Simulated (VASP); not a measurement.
Set up this calculation in VASP 6.6.1, as the native input.

- Task: relaxation of cell and atoms
- Functional: PBE
- Potentials or basis: VASP PAW PBE potentials, release 64 (Ru_pv, Si)
- Cutoff: 600 eV
- k mesh: 7 × 7 × 7
- Occupations: fermi-dirac, width 0.05 eV
- Spin: no spin polarisation
- Further INCAR settings: ALGO = Fast; EDIFF = 1e-07; IBRION = 2; EDIFFG = -0.01; NSW = 60; ISIF = 3

The structure of SiRu lies in POSCAR:

```
SiRu
1.0
    2.9161240700      0.0000000000      0.0000000000
    0.0000000000      2.9161240700      0.0000000000
    0.0000000000      0.0000000000      2.9161240700
Ru Si
1 1
Direct
    0.0000000000      0.0000000000      0.0000000000
    0.5000000000      0.5000000000      0.5000000000
```

The cell comes from a database or a generator and needn't be the stable form of this composition.

These files were run (other wordings do the same):

INCAR

```
  ALGO = Fast
  EDIFF = 1E-7
  EDIFFG = -0.01
  ENCUT = 600
  GGA = PE
  IBRION = 2
  ISIF = 3
  ISMEAR = -1
  LASPH = True
  LCHARG = False
  LREAL = False
  LWAVE = False
  NELM = 60
  NSW = 60
  PREC = Accurate
  SIGMA = 0.05
```

KPOINTS

```
k-points
0
Gamma
  7 7 7
```

Potentials or basis: VASP PAW PBE potentials, release 64 (Ru_pv, Si).

Run with:

```bash
$ cat potpaw_PBE.64/Ru_pv/POTCAR potpaw_PBE.64/Si/POTCAR > POTCAR
$ mpirun -np 1 vasp_std > vasp.out
```

Results of the run:

| Property | Result |
| --- | --- |
| Relaxed volume | 12.72 Å³/atom |
| Relaxed cell | a = 2.941 Å, b = 2.941 Å, c = 2.941 Å, α = 90.00°, β = 90.00°, γ = 90.00° |
| Space group after relaxing (to 0.05 Å) | Pm-3m (No. 221) |
| Energy gained by relaxing | 6.4 meV/atom |
| Ionic steps | 3 |
| Pressure after relaxing | -0.1 GPa |
| Band gap on the k mesh | none (metal or under the smearing width) |

Run time: 9.7 s on 1 thread of Intel(R) Xeon(R) 6975P-C (Granite Rapids) (shared host), peak memory 0.14 GiB.
